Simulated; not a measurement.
**Sr₄Al₆WO₁₆: Electrostatic potentials at the O nuclei**

Cell: a Materials Project structure (computed, not necessarily an observed phase).

Space group I-43m (No. 217); a = 9.5125 Å.

```
site  Wyckoff  site symmetry       x       y       z
  Sr       8c            .3m  0.7463  0.2537  0.2537
  Al      12d           -4..  0.5000  0.2500  0.0000
   W       2a           -43m  0.0000  0.0000  0.0000
 O12      24g            ..m  0.5020  0.8419  0.1581
 O23       8c            .3m  0.3923  0.3923  0.3923
```

One atom of each set is listed; the run and its k-mesh use a cell of 27 atoms with edges of 8.24, 8.24, 8.24 Å.

The numbers come from a DFT calculation (r2SCAN, plane waves and PAW, scalar-relativistic, 500 eV cutoff, Γ-centred 3×3×3 k-points, Fermi–Dirac smearing 0.02 eV).

The potential at a nucleus is that of all electrons and the other nuclei. A higher potential binds the core electrons more strongly, so differences between sites of one element are the initial-state part of core-level shifts.

(1) Rank the O sites by the potential at the nucleus, lowest first, and give each against the lowest.
A. O12: 2 Al at 1.74 Å, angle 150°; also 2 Sr at 2.67–2.69 Å
B. O23: 1 W at 1.78 Å; also 1 Sr at 2.40 Å

Results:

(1) A (0.00 V), B (1.31 V).

Timing: the run behind this (27 atoms in its input) took 83 s on one thread of Arm Neoverse V1. Launch command: `dft run input.yaml --threads 1 --pin off --max-ram 2560MiB --backend cpu --events-out ev --progress --plain --runs-dir out`. The host was shared, and the program was a development build.
